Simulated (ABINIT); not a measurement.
# TiCo3 (Pm-3m) in ABINIT: reference runs

Aim: a first look at TiCo3 with PBE, on the cell as given.

Everything below comes from runs of ABINIT 10.8.3 (patched build). Logs are shortened: lines on timing, memory, paths and dates and some standing lists are left out, and cuts for length are marked. The log counts tension as positive stress, the text compression.

## (1) Starting point

The structure is cubic, space group Pm-3m (No. 221). Conventional cell: a = 3.571 Å, b = 3.571 Å, c = 3.571 Å, α = 90.00°, β = 90.00°, γ = 90.00°. Co (site symmetry 4/mmm) is surrounded by 8 Co at 2.53 Å and 4 Ti at 2.53 Å. Ti (site symmetry m-3m) is surrounded by 12 Co at 2.53 Å.

## (2) Single point, PBE, collinear spin, ferromagnetic start

The input, run.abi:

```
# Pseudopotentials
pp_dirpath "./"
pseudos "Co.GGA_PBE-JTH.xml, Ti.GGA_PBE-JTH.xml"

# Structure
acell 3*1.0 Angstrom
rprim
     3.5710000000     0.0000000000     0.0000000000
     0.0000000000     3.5710000000     0.0000000000
     0.0000000000     0.0000000000     3.5710000000
ntypat 2
znucl 27 22
natom 4
typat 1 1 1 2
xred
     0.5000000000     0.5000000000     0.0000000000
     0.5000000000     0.0000000000     0.5000000000
     0.0000000000     0.5000000000     0.5000000000
     0.0000000000     0.0000000000     0.0000000000

# Plane-wave basis
ecut 26.0
pawecutdg 48.0
pawxcdev 0

# k points
kptopt 1
ngkpt 8 8 8
nshiftk 1
shiftk 0.0 0.0 0.0

# Exchange and correlation
ixc 11

# Bands and occupations
nband 40
occopt 3
tsmear 0.05 eV

# Spin
nsppol 2
spinat
     0.0000000000     0.0000000000     2.0000000000
     0.0000000000     0.0000000000     2.0000000000
     0.0000000000     0.0000000000     2.0000000000
     0.0000000000     0.0000000000     1.0000000000

# SCF cycle
nstep 100
tolvrs 1.0e-9

# Output
iomode 3
prtwf 0
prtden 0
prteig 0
prtebands 0
enunit 1
```

Potentials or basis: JTH PAW PBE v2.0.

On the command line:

```bash
> abinit run.abi > log 2>&1
```

run.abo:

```text
.Version 10.8.3 of ABINIT
 Symmetries : space group Pm -3 m (#221); Bravais cP (primitive cubic)
================================================================================
 Values of the parameters that define the memory need of the present run
     intxc =       0    ionmov =       0      iscf =      17    lmnmax =      18
     lnmax =       6     mgfft =      32  mpssoang =       3    mqgrid =    3001
     natom =       4  nloc_mem =       2    nspden =       2   nspinor =       1
    nsppol =       2      nsym =      48    n1xccc =       1    ntypat =       2
    occopt =       3   xclevel =       2
       mpw =        1964          nfft =       32768          nkpt =          35
 PAW method is used; the additional fine FFT grid is defined by:
   mgfftf=        45    nfftf =     91125
================================================================================
================================================================================

--------------------------------------------------------------------------------
------------- Echo of variables that govern the present computation ------------
--------------------------------------------------------------------------------
 -outvars: echo values of preprocessed input variables --------
            acell      1.8897261259E+00  1.8897261259E+00  1.8897261259E+00 Bohr
              amu      5.89332000E+01  4.78800000E+01
             ecut      2.60000000E+01 Hartree
           enunit           1
              ixc          11
         kptrlatt        8    0    0      0    8    0      0    0    8
          kptrlen      5.39856960E+01
            natom           4
            nband          40
            ngfft          32      32      32
          ngfftdg          45      45      45
             nkpt          35
           nspden           2
           nsppol           2
            nstep         100
             nsym          48
           ntypat           2
           occopt           3
        pawecutdg      4.80000000E+01 Hartree
         pawxcdev           0
           prtden           0
        prtebands           0
           prteig           0
            prtwf           0
            rprim      3.5710000000E+00  0.0000000000E+00  0.0000000000E+00
                       0.0000000000E+00  3.5710000000E+00  0.0000000000E+00
                       0.0000000000E+00  0.0000000000E+00  3.5710000000E+00
          spgroup         221
           spinat      0.0000000000E+00  0.0000000000E+00  2.0000000000E+00
                       0.0000000000E+00  0.0000000000E+00  2.0000000000E+00
                       0.0000000000E+00  0.0000000000E+00  2.0000000000E+00
                       0.0000000000E+00  0.0000000000E+00  1.0000000000E+00
           tolvrs      1.00000000E-09
           tsmear      1.83746611E-03 Hartree
            typat      1  1  1  2
           useylm           1
           xangst      1.7855000000E+00  1.7855000000E+00  0.0000000000E+00
                       1.7855000000E+00  0.0000000000E+00  1.7855000000E+00
                       0.0000000000E+00  1.7855000000E+00  1.7855000000E+00
                       0.0000000000E+00  0.0000000000E+00  0.0000000000E+00
            xcart      3.3741059978E+00  3.3741059978E+00  0.0000000000E+00
                       3.3741059978E+00  0.0000000000E+00  3.3741059978E+00
                       0.0000000000E+00  3.3741059978E+00  3.3741059978E+00
                       0.0000000000E+00  0.0000000000E+00  0.0000000000E+00
             xred      5.0000000000E-01  5.0000000000E-01  0.0000000000E+00
                       5.0000000000E-01  0.0000000000E+00  5.0000000000E-01
                       0.0000000000E+00  5.0000000000E-01  5.0000000000E-01
                       0.0000000000E+00  0.0000000000E+00  0.0000000000E+00
            znucl       27.00000   22.00000

================================================================================

 chkinp: Checking input parameters for consistency.

================================================================================
== DATASET  1 ==================================================================

--- !DatasetInfo
iteration_state: {dtset: 1, }
[... 125 lines left out ...]
    Atom    Radius    up_density   dn_density  Total(up+dn)  Diff(up-dn)
    1 Co   2.10903     8.098338     7.511967     15.610305     0.586372
    2 Co   2.10903     8.098338     7.511967     15.610305     0.586372
    3 Co   2.10903     8.098338     7.511967     15.610305     0.586372
    4 Ti   2.30803     5.077130     5.288880     10.366009    -0.211750
 ------------------------------------------------------------------------------------------------------------
  Sum:                29.372145    27.824779     57.196924     1.547366
 Total magnetization (from the atomic spheres):                1.547366
 Total magnetization (exact up - dn):                          1.435220

================================================================================

 ----iterations are completed or convergence reached----

 Mean square residual over all n,k,spin=   31.843E-11; max=  78.943E-08
 reduced coordinates (array xred) for    4 atoms
       0.500000000000      0.500000000000      0.000000000000
       0.500000000000      0.000000000000      0.500000000000
       0.000000000000      0.500000000000      0.500000000000
       0.000000000000      0.000000000000      0.000000000000
 rms dE/dt=  0.0000E+00; max dE/dt=  0.0000E+00; dE/dt below (all hartree)
    1       0.000000000000      0.000000000000      0.000000000000
    2       0.000000000000      0.000000000000      0.000000000000
    3       0.000000000000      0.000000000000      0.000000000000
    4       0.000000000000      0.000000000000      0.000000000000

 cartesian coordinates (angstrom) at end:
    1      1.78550000000000     1.78550000000000     0.00000000000000
    2      1.78550000000000     0.00000000000000     1.78550000000000
    3      0.00000000000000     1.78550000000000     1.78550000000000
    4      0.00000000000000     0.00000000000000     0.00000000000000

 cartesian forces (hartree/bohr) at end:
    1     -0.00000000000000    -0.00000000000000    -0.00000000000000
    2     -0.00000000000000    -0.00000000000000    -0.00000000000000
    3     -0.00000000000000    -0.00000000000000    -0.00000000000000
    4     -0.00000000000000    -0.00000000000000    -0.00000000000000
 frms,max,avg= 0.0000000E+00 0.0000000E+00   0.000E+00  0.000E+00  0.000E+00 h/b

 cartesian forces (eV/Angstrom) at end:
    1     -0.00000000000000    -0.00000000000000    -0.00000000000000
    2     -0.00000000000000    -0.00000000000000    -0.00000000000000
    3     -0.00000000000000    -0.00000000000000    -0.00000000000000
    4     -0.00000000000000    -0.00000000000000    -0.00000000000000
 frms,max,avg= 0.0000000E+00 0.0000000E+00   0.000E+00  0.000E+00  0.000E+00 e/A
 length scales=  1.889726125908  1.889726125908  1.889726125908 bohr
              =  1.000000000000  1.000000000000  1.000000000000 angstroms
 Fermi (or HOMO) energy (eV) =  12.95920   Average Vxc (eV)= -12.68292
 Eigenvalues (   eV  ) for nkpt=  35  k points, SPIN UP:
 kpt#   1, nband= 40, wtk=  0.00195, kpt=  0.0000  0.0000  0.0000 (reduced coord)
 -82.13448  -82.08931  -82.08931  -45.50188  -45.50188  -45.50188  -45.33795  -45.33795
 -45.33795  -45.30248  -45.30248  -45.30248  -43.37927  -19.65151  -19.65151  -19.65151
   4.84156    8.45121    8.45121    8.77611    9.29770    9.29770    9.29770   11.47546
  11.47546   11.47546   12.44401   12.44401   12.98689   13.31193   13.31193   13.31193
  15.34159   15.34159   16.19977   16.19977   16.19977   16.42126   16.42126   16.42126
 prteigrs : prtvol=0 or 1, do not print more k-points.

 Eigenvalues (   eV  ) for nkpt=  35  k points, SPIN DOWN:
 kpt#   1, nband= 40, wtk=  0.00195, kpt=  0.0000  0.0000  0.0000 (reduced coord)
 -81.43085  -81.38461  -81.38461  -44.80125  -44.80125  -44.80125  -44.67670  -44.67670
 -44.67670  -44.60861  -44.60861  -44.60861  -43.57029  -19.84451  -19.84451  -19.84451
   4.81846    8.72214    8.72214    9.24872    9.60692    9.60692    9.60692   11.87827
  11.87827   11.87827   13.18803   13.18803   13.78510   13.91624   13.91624   13.91624
  15.59481   15.59481   16.17830   16.17830   16.17830   16.40087   16.40087   16.40087
 prteigrs : prtvol=0 or 1, do not print more k-points.

--- !EnergyTerms
iteration_state     : {dtset: 1, }
comment             : Components of total free energy in Hartree
kinetic             :  4.33451549896404E+01
hartree             :  1.18464433541731E+02
xc                  : -1.28017755183391E+01
Ewald energy        : -3.40209113543389E+02
psp_core            :  1.45263924229842E+01
local_psp           : -3.97548673295102E+02
PAW spherical_terms :  7.63138904464249E+01
internal            : -4.97909690956050E+02
'-kT*entropy'       : -1.81447535128176E-03
total_energy        : -4.97911505431402E+02
total_energy_eV     : -1.35488622906117E+04
...

--- !EnergyTermsDC
iteration_state     : {dtset: 1, }
comment             : '"Double-counting" decomposition of free energy'
band_energy         : -4.30336051369867E+01
Ewald energy        : -3.40209113543389E+02
psp_core            :  1.45263924229842E+01
xc_dc               : -1.15187553170969E+02
PAW spherical_terms : -1.40058153074308E+01
internal            : -4.97909694735792E+02
'-kT*entropy'       : -1.81447535128176E-03
total_energy_dc     : -4.97911509211143E+02
total_energy_dc_eV  : -1.35488623934637E+04
...

--- !EnergyTermsWithPAWCore
iteration_state     : {dtset: 1, }
comment             : 'Components of total free energy, including PAW core contributions'
Total energy        : -5.03419542156717E+03
Total energy DC     : -5.03419542534691E+03
Total energy (eV)   : -1.36987436054013E+05
Total energy DC (eV): -1.36987436156865E+05
...

 Cartesian components of stress tensor (hartree/bohr^3)
  sigma(1 1)= -9.11964920E-05  sigma(3 2)=  0.00000000E+00
  sigma(2 2)= -9.11964920E-05  sigma(3 1)=  0.00000000E+00
  sigma(3 3)= -9.11964920E-05  sigma(2 1)=  0.00000000E+00

-Cartesian components of stress tensor (GPa)         [Pressure=  2.6831E+00 GPa]
- sigma(1 1)= -2.68309343E+00  sigma(3 2)=  0.00000000E+00
- sigma(2 2)= -2.68309343E+00  sigma(3 1)=  0.00000000E+00
- sigma(3 3)= -2.68309343E+00  sigma(2 1)=  0.00000000E+00

== END DATASET(S) ==============================================================
================================================================================

 -outvars: echo values of variables after computation  --------
            acell      1.8897261259E+00  1.8897261259E+00  1.8897261259E+00 Bohr
           etotal     -4.9791150921E+02
            fcart     -0.0000000000E+00 -0.0000000000E+00 -0.0000000000E+00
                      -0.0000000000E+00 -0.0000000000E+00 -0.0000000000E+00
                      -0.0000000000E+00 -0.0000000000E+00 -0.0000000000E+00
                      -0.0000000000E+00 -0.0000000000E+00 -0.0000000000E+00
            rprim      3.5710000000E+00  0.0000000000E+00  0.0000000000E+00
                       0.0000000000E+00  3.5710000000E+00  0.0000000000E+00
                       0.0000000000E+00  0.0000000000E+00  3.5710000000E+00
           strten     -9.1196491996E-05 -9.1196491996E-05 -9.1196491996E-05
                       0.0000000000E+00  0.0000000000E+00  0.0000000000E+00
           xangst      1.7855000000E+00  1.7855000000E+00  0.0000000000E+00
                       1.7855000000E+00  0.0000000000E+00  1.7855000000E+00
                       0.0000000000E+00  1.7855000000E+00  1.7855000000E+00
                       0.0000000000E+00  0.0000000000E+00  0.0000000000E+00
             xred      5.0000000000E-01  5.0000000000E-01  0.0000000000E+00
                       5.0000000000E-01  0.0000000000E+00  5.0000000000E-01
                       0.0000000000E+00  5.0000000000E-01  5.0000000000E-01
                       0.0000000000E+00  0.0000000000E+00  0.0000000000E+00
 Calculation completed.
```

Wall time 7.3 min (1 thread of Arm Neoverse V1, shared host); peak memory 0.25 GiB.

Results:

```yaml
Free_energy: -13548.8624 eV
Pressure: 2.7 GPa
Band_gap_on_the_k_mesh: none (metal or under the smearing width)
Net_moment: 1.44 μB per cell
Site_moments: Co +0.59; Ti -0.21 μB
Valence_electrons_inside_the_program's_atomic_spheres: Co 15.61; Ti 10.37
```

Caveat: small starting moments can end in a higher magnetic state in this program.
